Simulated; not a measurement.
Input of a run:

File input.yaml:

```yaml
crystal:
  lattice:
    - [3.3121157418, 0.0, 0.0]
    - [-1.6560578709, 2.8683763727, 0.0]
    - [0.0, 0.0, 4.187563]
  atoms:
    - { symbol: Al, position: [0.6666666667, 0.3333333333, 0.25] }
    - { symbol: Al, position: [0.3333333333, 0.6666666667, 0.75] }
    - { symbol: "N", position: [0.6666666667, 0.3333333333, 0.75] }
    - { symbol: "N", position: [0.3333333333, 0.6666666667, 0.25] }
kpoints:
  mp_grid: { grid: [9, 9, 7] }
  band_path:
    path:
      - [0.0, 0.0, 0.0]
      - [0.5, 0.0, 0.0]
      - [0.3333333333, 0.3333333333, 0.0]
      - [0.0, 0.0, 0.0]
      - [0.0, 0.0, 0.5]
      - [0.5, 0.0, 0.5]
      - [0.3333333333, 0.3333333333, 0.5]
      - [0.0, 0.0, 0.5]
    npoints: 8
scf:
  occupations: { method: fermi_dirac, width: 0.05 }
hamiltonian:
  xc: r2scan
  pseudopotentials: { kind: all_electron, lapw: { basis_error: 0.002 } }
output:
  forces: true
  stress: true
  eigenvalues: true
```

Potentials or basis: all-electron LAPW, scalar-relativistic.

Run with:

```bash
$ dft run input.yaml --threads 2 --pin off --max-ram 6144MiB --backend cpu --events-out ev --progress --plain --runs-dir out
```

(1) Predict the pressure.

(2) Estimate the band gap along the path.

## Answers

(1) -4.9 GPa.

(2) 3.85 eV, direct.

Cost: the r2SCAN band structure behind this (4 atoms in its input) took 7.8 s of wall time on 2 threads of Intel Xeon Platinum 8488C (Sapphire Rapids), with a peak memory of 0.47 GiB. The host was shared with other jobs. The program was a development build.
